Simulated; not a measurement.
# SrGaSiH, relaxed

Aim: in SrGaSiH, a crystal from a database, its volume scaled a little, relax cell and atoms, then read levels, charges and fields where it ends.

Program: an electronic-structure code. Level of theory: DFT, PBE, no spin polarisation, plane waves, PAW. These are calculated values, not measurements.

## 1. The system as given

The structure is trigonal, space group P3m1 (No. 156). The conventional cell has a = 4.202 Å, b = 4.202 Å, c = 5.020 Å, α = 90.00°, β = 90.00°, γ = 120.00°. Sr (site symmetry 3m) has 3 H at 2.47 Å as nearest neighbours. Ga (site symmetry 3m) has 1 H at 1.78 Å and 3 Si at 2.48 Å as nearest neighbours. H (site symmetry 3m) is surrounded by 1 Ga at 1.78 Å and 3 Sr at 2.47 Å. Si (site symmetry 3m) has 3 Ga at 2.48 Å as nearest neighbours.

Structure file:

```
CELL_PARAMETERS angstrom
2.10119 3.63936 0.00000
-2.10119 3.63936 0.00000
0.00000 0.00000 5.01955
ATOMIC_POSITIONS crystal
Sr 0.00000 0.00000 0.00000
Ga 0.66670 0.66660 0.54940
H 0.66670 0.66660 0.90310
Si 0.33330 0.33340 0.44440
```

The first density is read from a saved solution for the starting cell.

## 2. Relaxing

Input file input.yaml:

```yaml
crystal:
  lattice:
    - [2.101188, 3.639364, 0.0]
    - [-2.101188, 3.639364, 0.0]
    - [0.0, 0.0, 5.019553]
  atoms:
    - { symbol: Sr, position: [0.0, 0.0, 0.0] }
    - { symbol: Ga, position: [0.6667, 0.6666, 0.5494] }
    - { symbol: H, position: [0.6667, 0.6666, 0.9031] }
    - { symbol: Si, position: [0.3333, 0.3334, 0.4444] }
  symmetry: { tolerance: 0.0003 }
kpoints:
  mp_grid: { grid: [6, 6, 6], shift: [0, 0, 0] }
magnetization:
  spin_polarized: false
scf:
  occupations: { method: fermi_dirac }
  lower_state_search: "off"
hamiltonian:
  pseudopotentials: { kind: paw }
  xc: pbe
basis:
  ecutwfc: 420
  fft_grid_basis: typed
relax:
  max_steps: 80
  cell: { p_target: 0.0 }
output:
  forces: true
  stress: true
  eigenvalues: true
  bader: true
  populations: true
  elf: true
  write_potential: true
  volumetric_format: npy
  dos:
    e_range: [-12, 8]
    de: 0.05
    projected: { site_lists: { Ga: [Ga], H: [H], Si: [Si], Sr: [Sr] } }
  write_density: true
checkpoint:
  read: saved_state
```

The run is started by

```bash
$ dft run input.yaml --threads 2 --pin off --max-ram 3584MiB --backend cpu --events-out ev --progress --plain --runs-dir out
```

**Question.** What will these runs give? Wanted: moves; energy gained; largest move; cell; volume; pressure at the end; gap; least direct gap; Bader charges.

The runs gave:

| quantity | value |
| --- | --- |
| moves | 3 |
| energy gained | 0.5 meV/atom |
| largest move | 0.00 Å |
| space group (0.01 Å), before / after | P3m1 / P3m1 |
| cell | a = 4.194 Å, b = 4.194 Å, c = 4.979 Å, α = 90.00°, β = 90.00°, γ = 60.00° |
| volume | 18.96 Å³/atom (-1.2 %) |
| pressure at the end | -0.01 GPa |
| formation energy (elements from separate runs) | -0.41 eV/atom |
| gap (mesh) | 0.44 eV, indirect |
| least direct gap | 1.08 eV |
| Bader charges | Sr +1.37, Ga +0.13, H -0.58, Si -0.92 e |

What this shows: The volume shrank by 1.2 %, and the atoms end where they began within the cell. The run held to 6 symmetry operations, so a lower structure without them is not ruled out. There is a gap of 0.44 eV, with the least direct gap at 1.08 eV. A semilocal functional usually gives too small a gap. Set against separate runs on the elements (Sr fcc, alpha-Ga (Cmce), H2 molecule, Si diamond), it forms at -0.41 eV per atom, which says nothing yet of rival compounds. Sr loses most charge (+1.37 e on average) and Si gains most (-0.92 e).

Keep in mind: a band edge lies within two smearing widths of the Fermi level.

Run time: the run behind this (4 atoms in its input) took 47 s (wall time) on 2 threads of Arm Neoverse V1, with a peak memory of 0.41 GiB. The host was shared with other jobs. The program was a development build.
